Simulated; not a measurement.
The system is BaSi2.

```
CELL_PARAMETERS angstrom
4.06203 0.00000 0.00000
-2.03101 3.51782 0.00000
0.00000 0.00000 5.40911
ATOMIC_POSITIONS crystal
Ba 0.00000 0.00000 0.00000
Si 0.33333 0.66667 0.43576
Si 0.66667 0.33333 0.56424
```

The cell is a database's computed one.

```yaml
Program: an electronic-structure code
Task: relaxation of cell and atoms
Functional: revPBE
Dispersion: D4
Potentials_or_basis: built-in PAW
Cutoff: "420 eV (not typed: the program's choice for these potentials)"
k_mesh: 8 × 8 × 5
Occupations: fermi-dirac, width 0.05 eV
Spin: no spin polarisation
```

At the start: volume 25.76 Å³/atom.

Q: How do energy, volume and symmetry change on relaxing?

A: It ends after 6 steps and the volume is 24.83 Å³/atom (-3.6 %); space group P-3m1 (No. 164, to 0.05 Å).

Step by step:
```tsv
step	energy change (eV)	largest force (eV/Å)	volume (Å³)
1	0.0000	0.0948	77.29
2	-0.0159	0.1311	74.30
3	-0.0179	0.0435	74.75
4	-0.0183	0.0123	74.62
5	-0.0183	0.0011	74.50
6	-0.0182	0.0011	74.50
```

Final structure:
```
CELL_PARAMETERS angstrom
4.02181 0.00000 0.00000
-2.01091 3.48299 0.00000
0.00000 0.00000 5.31826
ATOMIC_POSITIONS crystal
Ba 0.00000 0.00000 0.00000
Si 0.33333 0.66667 0.43407
Si 0.66667 0.33333 0.56593
```

Caveat: the plane-wave basis is chosen anew once the cell has moved, so the energies of steps on either side of that aren't comparable; the PAW data sets come from PBE, with cores solved anew for the run's functional, which leaves a small shift of forces and pressure.

Timing: the revPBE+D4 cell relaxation behind this (3 atoms in its input) took 13 s on 2 threads of Arm Neoverse N1, with a peak memory of 0.37 GiB. Launch command: `dft run input.yaml --threads 2 --pin off --max-ram 5632MiB --backend cpu --events-out ev --progress --plain --runs-dir out`. The host was shared with other jobs. The program was a development build.
